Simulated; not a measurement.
InTe (Fm-3m)

Theory: DFT PBE, scalar-relativistic, plane waves, PAW.

Settings: cutoff 420 eV, Γ-centred mesh 12×12×12 on the computed 2-atom cell, Gaussian smearing of 0.10 eV; no spin polarisation.

The structure is relaxed at this level of theory with its symmetry kept. Whether it is the stable form of this composition wasn't checked.

```
In Te
1.0
     0.00000    3.14338    3.14338
     3.14338    0.00000    3.14338
     3.14338    3.14338    0.00000
In Te
1 1
Direct
  0.00000 0.00000 0.00000
  0.50000 0.50000 0.50000
```

Q: Formation energy from the elements' standard states (uncorrected)?

A: -0.295 eV/atom.

Q: Density of states at the Fermi level?

A: 1.02 states/eV per cell.

Q: Löwdin character within 0.5 eV of the Fermi level?

A: Te 5p 44 %, In 5s 33 %, In 5p 18 %.

Q: Bulk modulus?

A: 39 GPa.

Q: Its pressure derivative?

A: 5.2.

Q: Bader charges (e)?

A: In (1 in the cell) 0.59, Te (1 in the cell) -0.59.

Spin-orbit coupling is left out, which matters for the bands of heavy elements.

Timing: 11 of the runs behind this took 5 to 31 s of wall time each (median 7.2 s), on one thread of Arm Neoverse V1 (where recorded). Some hosts were shared, so the times are rough. The program was a development build.
